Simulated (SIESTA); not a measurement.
# CuCl (P6_3mc) in SIESTA: a series of runs, part 4 of 4

SIESTA 5.4.2.

**8. Single point, LDA, 21.25 Å³/atom**

File CuCl.fdf:

```
SystemName                      CuCl
SystemLabel                     CuCl
NumberOfSpecies                 2
NumberOfAtoms                   4
%block ChemicalSpeciesLabel
  1  29 Cu
  2  17 Cl
%endblock ChemicalSpeciesLabel

LatticeConstant                 1.0 Ang
%block LatticeVectors
     3.9100000000     0.0000000000     0.0000000000
    -1.9550000000     3.3861593288     0.0000000000
     0.0000000000     0.0000000000     6.4200000000
%endblock LatticeVectors
AtomicCoordinatesFormat         Fractional
%block AtomicCoordinatesAndAtomicSpecies
     0.6666666667     0.3333333333     0.5000000000  1  Cu
     0.3333333333     0.6666666667     0.0000000000  1  Cu
     0.6666666667     0.3333333333     0.8850000000  2  Cl
     0.3333333333     0.6666666667     0.3850000000  2  Cl
%endblock AtomicCoordinatesAndAtomicSpecies

%block kgrid.MonkhorstPack
    8   0   0  0.0
    0   8   0  0.0
    0   0   4  0.0
%endblock kgrid.MonkhorstPack
XC.Functional                   LDA
XC.Authors                      PW92
PAO.BasisSize                   DZP
PAO.EnergyShift                 0.003 Ry
Mesh.Cutoff                     800 Ry
OccupationFunction              FD
ElectronicTemperature           0.05 eV
MaxSCFIterations                120
SCF.MustConverge                false
SCF.Mixer.Method                Pulay
SCF.Mixer.Weight                0.25
SCF.Mixer.History               8
SCF.DM.Tolerance                5.0e-05
SCF.H.Tolerance                 1.0e-03 eV
WriteForces                     true
Charge.Mulliken                 end
%block PAO.Basis
  Cu 5
  n=3 0 2
    2.379 0.000
  n=4 0 2
    7.181 0.000
  n=3 1 2
    2.662 0.000
  n=4 1 1
    7.181
  n=3 2 2
    4.908 0.000
%endblock PAO.Basis
```

Launch:

```
$ siesta < CuCl.fdf > CuCl.out 2>&1
```

It took 57 s on 1 thread of Intel Xeon Platinum 8259CL at 2.50GHz (Skylake/Cascade Lake), shared host; peak memory 0.36 GiB.

Results (log left out):

```
Free energy            : -11203.1910 eV
Pressure               : -7.7 GPa
Largest force          : 0.060 eV/Å
Band gap on the k mesh : 0.71 eV, direct
```

Caveat: short orbitals over semicore shells can move pressures by several GPa; the basis of atomic orbitals isn't converged, which shifts pressures, moduli and gaps.

**9. Single point, LDA, 21.68 Å³/atom**

Edit CuCl.fdf of step 8 so:

```diff
@@ -11,5 +11,5 @@
 %block LatticeVectors
-     3.9100000000     0.0000000000     0.0000000000
-    -1.9550000000     3.3861593288     0.0000000000
-     0.0000000000     0.0000000000     6.4200000000
+     3.9358947944     0.0000000000     0.0000000000
+    -1.9679473972     3.4085848786     0.0000000000
+     0.0000000000     0.0000000000     6.4625177954
 %endblock LatticeVectors
```

Potentials or basis: PseudoDojo 0.4 standard (LDA files), DZP (energy shift 0.003 Ry; two zetas on semicore shells).

Launch:

```
$ siesta < CuCl.fdf > CuCl.out 2>&1
```

It took 55 s on 1 thread of Intel Xeon Platinum 8259CL at 2.50GHz (Skylake/Cascade Lake), shared host; peak memory 0.36 GiB.

It converged, with:

| Property | Result |
| --- | --- |
| Free energy | -11203.1060 eV |
| Pressure | -8.3 GPa |
| Largest force | 0.045 eV/Å |
| Band gap on the k mesh | 0.67 eV, direct |

Caveat: short orbitals over semicore shells can move pressures by several GPa; the basis of atomic orbitals isn't converged, which shifts pressures, moduli and gaps.

**10. Single point, LDA, 22.10 Å³/atom**

Edit CuCl.fdf of step 9 so:

```diff
@@ -11,5 +11,5 @@
 %block LatticeVectors
-     3.9358947944     0.0000000000     0.0000000000
-    -1.9679473972     3.4085848786     0.0000000000
-     0.0000000000     0.0000000000     6.4625177954
+     3.9614532689     0.0000000000     0.0000000000
+    -1.9807266345     3.4307191668     0.0000000000
+     0.0000000000     0.0000000000     6.5044833725
 %endblock LatticeVectors
```

Launch:

```
$ siesta < CuCl.fdf > CuCl.out 2>&1
```

It took 57 s on 1 thread of Intel Xeon Platinum 8259CL at 2.50GHz (Skylake/Cascade Lake), shared host; peak memory 0.36 GiB.

Results (log left out):

```yaml
Free_energy: -11203.0159 eV
Pressure: -8.7 GPa
Largest_force: 0.031 eV/Å
Band_gap_on_the_k_mesh: 0.63 eV, direct
```

Caveat: short orbitals over semicore shells can move pressures by several GPa; the basis of atomic orbitals isn't converged, which shifts pressures, moduli and gaps.

**11. Single point, LDA, 22.53 Å³/atom**

Edit CuCl.fdf of step 10 so:

```diff
@@ -11,5 +11,5 @@
 %block LatticeVectors
-     3.9614532689     0.0000000000     0.0000000000
-    -1.9807266345     3.4307191668     0.0000000000
-     0.0000000000     0.0000000000     6.5044833725
+     3.9866861357     0.0000000000     0.0000000000
+    -1.9933430678     3.4525714704     0.0000000000
+     0.0000000000     0.0000000000     6.5459143200
 %endblock LatticeVectors
```

Launch:

```
$ siesta CuCl.fdf > CuCl.out 2>&1
```

Run time: 56 s. Hardware: 1 thread of Intel Xeon Platinum 8259CL at 2.50GHz (Skylake/Cascade Lake), shared host; peak memory 0.36 GiB.

Results (log left out):

```yaml
Free_energy: -11202.9214 eV
Pressure: -9.1 GPa
Largest_force: 0.019 eV/Å
Band_gap_on_the_k_mesh: 0.60 eV, direct
```

Caveat: short orbitals over semicore shells can move pressures by several GPa; the basis of atomic orbitals isn't converged, which shifts pressures, moduli and gaps.

**12. Equation of state, LDA**

Potentials or basis: PseudoDojo 0.4 standard (LDA files), DZP (energy shift 0.003 Ry; two zetas on semicore shells).

This step only gathers the single runs of the series.

What came out:

```yaml
Equilibrium_volume: "18.06 Å³/atom (rough: see the caveat)"
Bulk_modulus_at_fixed_shape_and_positions: 72 GPa (rough)
```

Energy against volume, from the lowest point:
| volume (Å³/atom) | energy (meV/atom) |
| --- | --- |
| 19.975 | 0.00 |
| 20.400 | 15.97 |
| 20.825 | 33.97 |
| 21.250 | 53.72 |
| 21.675 | 74.96 |
| 22.100 | 97.48 |
| 22.525 | 121.10 |

Caveat: the minimum lies near or beyond the end of the volumes run; short orbitals over semicore shells can move pressures by several GPa; the cell was scaled at fixed shape and fractional positions, which overstates the stiffness of a crystal with free parameters, most of all of layers and chains; the basis of atomic orbitals isn't converged, which shifts pressures, moduli and gaps; the run has no spin polarisation.

**13. For comparison**

An earlier run on the cell as given: functional PBEsol; potentials or basis PseudoDojo 0.4 standard (PBEsol files); basis DZP (energy shift 0.003 Ry; two zetas on semicore shells); grid cutoff 800 Ry; energy shift 0.003 Ry; k mesh 8 × 8 × 4; occupations fermi-dirac, width 0.05 eV; no spin polarisation.

* Pressure: -5.2 GPa
* Largest force: 0.074 eV/Å
* Band gap on the k mesh: 0.75 eV, direct
* Hirshfeld charges: Cu +0.26; Cl -0.26 e
* Voronoi charges: Cu +0.28; Cl -0.28 e

**14. Overview**

| task | level | potentials or basis | gap on the mesh (eV) | pressure (GPa) | largest force (eV/Å) |
| --- | --- | --- | --- | --- | --- |
| band structure | AM05 | PseudoDojo 0.4 standard (PBEsol files), DZP (energy shift 0.003 Ry; two zetas on semicore shells) | 0.88 | -4.2 | 0.06 |
| band structure | BLYP | PseudoDojo 0.4 standard (PBE files), DZP (energy shift 0.003 Ry; two zetas on semicore shells) | 0.96 | 1.5 | 0.11 |
| band structure | vdW-DF-cx | PseudoDojo 0.4 standard (PBE files), DZP (energy shift 0.003 Ry; two zetas on semicore shells) | 0.80 | -4.0 | 0.09 |
| equation of state | LDA | PseudoDojo 0.4 standard (LDA files), DZP (energy shift 0.003 Ry; two zetas on semicore shells) | - | - | - |
| single point | PBEsol | PseudoDojo 0.4 standard (PBEsol files), DZP (energy shift 0.003 Ry; two zetas on semicore shells) | 0.75 | -5.2 | 0.07 |

Alike in all rows: no spin polarisation; cell as given; k mesh 8 × 8 × 4; smearing fermi-dirac 0.05 eV; grid cutoff 800 Ry; energy shift 0.003 Ry.

Caveats: short orbitals over semicore shells can move pressures by several GPa; the basis of atomic orbitals isn't converged, which shifts pressures, moduli and gaps; the potentials were made for another functional, which shifts forces and pressure (some runs); the minimum lies near or beyond the end of the volumes run (some runs); the cell was scaled at fixed shape and fractional positions, which overstates the stiffness of a crystal with free parameters, most of all of layers and chains (some runs); the run has no spin polarisation (some runs).

Absolute energies hang on the potentials; compare differences alone.
